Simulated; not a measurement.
**GdB2: converged, but where?**

System: GdB2, an experimental structure (space group P6/mmm, primitive cell doubled); the cell holds 6 atoms. Source: COD entry 1510702; it may be a high-temperature, high-pressure or metastable form.

The calculation used DFT, PBE, PAW, plane waves, scalar-relativistic.

```yaml
crystal:
  lattice:
    - [3.31499818, 0.0, 0.0]
    - [-1.65749909, 2.87087263, 0.0]
    - [0.0, 0.0, 7.872]
  atoms:
    - { symbol: B, position: [0.33333333, 0.66666667, 0.25] }
    - { symbol: B, position: [0.33333333, 0.66666667, 0.75] }
    - { symbol: B, position: [0.66666667, 0.33333333, 0.25] }
    - { symbol: B, position: [0.66666667, 0.33333333, 0.75] }
    - { symbol: Gd, position: [0.0, 0.0, 0.0], spin: 7.0 }
    - { symbol: Gd, position: [0.0, 0.0, 0.5] }
magnetization:
  spin_polarized: true
hamiltonian:
  xc: pbe
  pseudopotentials: { kind: paw }
basis:
  ecutwfc: 420
kpoints:
  mp_grid: { grid: [7, 7, 3] }
scf:
  occupations: { method: fermi_dirac, width: 0.05 }
  lower_state_search: "off"
output:
  forces: true
  stress: true
```

Time: 10 s on 2 threads of Arm Neoverse V2 (shared host), peak memory 0.39 GiB.

The end of the output:

```
SCF converged after 30 iterations (28 of them on 34 bands)
Magnetization: -0.0001 μB (23.9999 up, 24.0001 down)
Absolute magnetization: 14.4523 μB (∫|ρ↑−ρ↓|, with the PAW one-centre terms)
Spin contamination: 7.1373 ħ² per cell (⟨S²⟩ above its minimum at these occupations)
Per-site moments (μB) at R_I (Å): [(-5.8539e-7, 0.7894), (-5.8539e-7, 0.7894), (-5.8539e-7, 0.7894), (-5.8539e-7, 0.7894), (6.9612, 1.1323), (-6.9613, 1.1323)]
Free energy (F): -19290.984591 eV
Harris-Foulkes:  -19290.984591 eV  (|F-HF|=1.41e-8)
Internal energy: -19290.965458 eV  (E = F + TS)
E sigma→0 (E₀):  -19290.975024 eV
Entropy (-TS):   -0.019133 eV (-3.189 meV/atom)
Fermi energy:    14.093071 eV
--- Forces (eV/Å), atoms counted from 1 ---
  atom   1  B     -0.00000000    -0.00000000    -0.00001119
  atom   2  B     -0.00000000    -0.00000000     0.00001119
  atom   3  B      0.00000000     0.00000000    -0.00001119
  atom   4  B      0.00000000     0.00000000     0.00001119
  atom   5  Gd     0.00000000    -0.00000000     0.00000000
  atom   6  Gd     0.00000000    -0.00000000     0.00000000
--- Stress (GPa, compression-positive) ---
       -2.112149       0.000000       0.000000
        0.000000      -2.112149       0.000000
        0.000000       0.000000       1.120626
  P = ⅓ Tr σ = -1.0346 GPa (-10.346 kbar)
```

The mesh is too coarse to rank close states of a metal with certainty: differences of some tens of meV/atom may change, at times in sign.

Site moments are taken inside atomic spheres and don't add up to the total.

Task: Would you trust this as the ground state? If a lower solution is known, describe it.

Result: No, on this mesh. A state 2.5 meV/atom (0.015 eV per cell) lower exists in this cell: ferromagnetic, site moments Gd5 6.96, Gd6 6.96 μB, total 14.34 μB per cell, no gap on the k-mesh. It was reached from: parallel moments, default search for lower states [Gd5 7.00, Gd6 7.00 μB]; parallel moments scaled by 0.03, plain SCF [Gd5 0.21, Gd6 0.21 μB]. Signs that this run gave and the runs to the lower state didn't: a notice that the order of the start wasn't kept. States within about 5 meV/atom are too close for this mesh, smearing and search to settle their order. This multiple of the primitive cell fits some opposed orders; other multiples fit others. Only collinear orders within this cell were tried; the true ground state may need a larger cell.
